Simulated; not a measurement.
# How much do the gradients of NaH2C2N3O depend on the method?

Cell: a computed structure from the Materials Project (it need not be an observed phase), atoms as given.

Space group P-62c (No. 190); a = 10.3028, c = 6.5984 Å, γ = 120.00°.

| site | Wyckoff | site symmetry | x | y | z |
| --- | --- | --- | --- | --- | --- |
| Na | 6g | .2. | 0.0000 | 0.5933 | 0.5000 |
| H7 | 6h | m.. | 0.1701 | 0.8131 | 0.7500 |
| H8 | 6h | m.. | 0.3050 | 0.7817 | 0.7500 |
| C19 | 6h | m.. | 0.0621 | 0.9144 | 0.2500 |
| C20 | 6h | m.. | 0.2635 | 0.8771 | 0.2500 |
| N31 | 6h | m.. | 0.0895 | 0.9353 | 0.7500 |
| N32 | 6h | m.. | 0.1190 | 0.8198 | 0.2500 |
| N33 | 6h | m.. | 0.0814 | 0.4749 | 0.2500 |
| O | 6h | m.. | 0.1956 | 0.7303 | 0.7500 |

One atom of each set is listed.

First run. Computed with an electronic-structure code: DFT, PBE, plane waves and PAW, scalar-relativistic, 420 eV cutoff, Γ-centred 3×3×3 k-points, Fermi–Dirac smearing 0.02 eV.

```
site  V_zz (10²¹ V/m²)     η
  Na             -0.57  0.38
  H7              2.59  0.17
  H8              3.98  0.11
 C19              2.19  0.18
 C20             -2.95  0.07
 N31             -5.23  0.94
 N32              7.02  0.09
 N33             -3.37  0.65
   O            -13.83  0.87
```

Second run. The same atoms and settings, except that the functional is r2SCAN and the cutoff is 500 eV.

Question: Given the first result, estimate the second.

Answer: 

```
site    V_zz     η  change of V_zz
  Na   -0.57  0.41            0.00
  H7    2.49  0.18           -0.10
  H8    3.89  0.11           -0.09
 C19    2.59  0.16           +0.40
 C20   -3.37  0.05           -0.42
 N31   -5.36  0.96           -0.13
 N32    7.26  0.08           +0.24
 N33   -3.34  0.69           +0.03
   O  -14.15  0.86           -0.32
```

The largest change of V_zz is on C20, from -2.95 to -3.37. In per cent, |V_zz| changes by 0 on Na, -4 to -2 on H, +14 to +19 on C, -1 to +3 on N, +2 on O (all sites that start above 0.5).

The lattice is static: at room temperature water may turn and average the couplings of its hydrogen.
For the first run: The largest force is 0.7 eV/Å, so the atoms aren't at the calculated equilibrium and relaxing them would move these values.
For the second run: At this cell the principal stresses reach 5 GPa in size with r2SCAN, which can matter for small gradients. The largest force is 1.3 eV/Å, so the atoms aren't at the calculated equilibrium and relaxing them would move these values.

Of two timed runs behind this (inputs of 54 atoms), the shorter took 67 s of wall time and the longer 2.5 min, on one thread of Intel Xeon Platinum 8375C (Ice Lake). Launch command: `dft run input.yaml --threads 1 --pin off --max-ram 2560MiB --backend cpu --events-out ev --progress --plain --runs-dir out`. The hosts were shared, so the times are rough. The program was a development build.
